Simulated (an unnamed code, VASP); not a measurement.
**One calculation of KNbO3, two programs**

File INCAR:

```
  PREC = Accurate
  ENCUT = 520
  EDIFF = 1E-7
  ISMEAR = -1
  SIGMA = 0.05
  LREAL = False
  LASPH = True
  NELM = 80
  ALGO = Normal
  ISIF = 2
  LWAVE = False
  LCHARG = False
  GGA = PE
  NBANDS = 28
```

KPOINTS

```
regular mesh
0
Gamma
  7 7 7
```

The input POSCAR:

```
KNbO3
1.0
    4.0291827800      0.0000000000      0.0000000000
    0.0000000000      4.0291827800      0.0000000000
    0.0000000000      0.0000000000      4.0291827800
Nb K O
1 1 3
Direct
    0.4984170000      0.4917080000      0.5124710000
    0.0054820000      0.0073230000     -0.0054230000
    0.5046100000      0.4992340000      0.0011210000
    0.4853670000      0.0000350000      0.5069500000
   -0.0001080000      0.5018630000      0.5032990000
```

Contents of input.yaml:

```yaml
crystal:
  lattice:
    - [4.02918278, 0.0, 0.0]
    - [0.0, 4.02918278, 0.0]
    - [0.0, 0.0, 4.02918278]
  atoms:
    - { symbol: Nb, position: [0.498417, 0.491708, 0.512471] }
    - { symbol: K, position: [0.005482, 0.007323, -0.005423] }
    - { symbol: O, position: [0.50461, 0.499234, 0.001121] }
    - { symbol: O, position: [0.485367, 3.5e-05, 0.50695] }
    - { symbol: O, position: [-0.000108, 0.501863, 0.503299] }
hamiltonian:
  xc: pbe
  pseudopotentials: { kind: paw }
kpoints:
  mp_grid: { grid: [7, 7, 7] }
scf:
  occupations: { method: fermi_dirac, width: 0.05 }
output:
  forces: true
  stress: true
  eigenvalues: true
  write_density: true
  write_potential: true
  elf: true
  volumetric_format: npy
```

Change from the starting cell: atoms moved at random, drawn with an rms of 0.05 Å.

Alike in both runs: task single point; functional PBE; k mesh 7 × 7 × 7; occupations fermi-dirac, width 0.05 eV; no spin polarisation.

```csv
,VASP,unnamed code
version,VASP 6.6.1,unnamed code
potentials or method,"VASP PAW PBE potentials, release 64 (Nb_sv, K_sv, O)",unnamed-code PAW
plane-wave cutoff (eV),520,420
valence electrons in the cell,40,40
```

```tsv
	VASP	unnamed code	unnamed code less VASP
gap on the k mesh at the Fermi level (eV)	1.61	1.62	+0.018
least direct gap on the mesh (eV)	2.23	2.24	+0.012
pressure (GPa)	-0.2	-0.1	+0.10
largest component of the traceless stress (GPa)	0.26	0.26	-0.003
rms of the force components (eV/Å)	0.139	0.137	-0.0017
```

Atom by atom the forces differ by 0.002 eV/Å (rms over components).

Caveats: an odd mesh through Γ misses points on the zone boundary, where band edges often lie (VASP); odd divisions of the mesh miss points on the zone boundary, where band edges often lie, so the gap on the mesh can be too wide (unnamed code); the pressure holds a Pulay correction of +0.5 GPa for the finite cutoff (unnamed code).

Cost of the runs:

- unnamed code: 23 s of wall time on 1 thread of an Intel Xeon at 2.3 GHz, started by `dft run input.yaml --threads 1 --pin off --max-ram 3584MiB --backend cpu --events-out ev --progress --plain --runs-dir out`.

Each run was timed once on a host shared with other jobs, which can slow it. A run may also have computed things that aren't shown. The unnamed code was a development build.
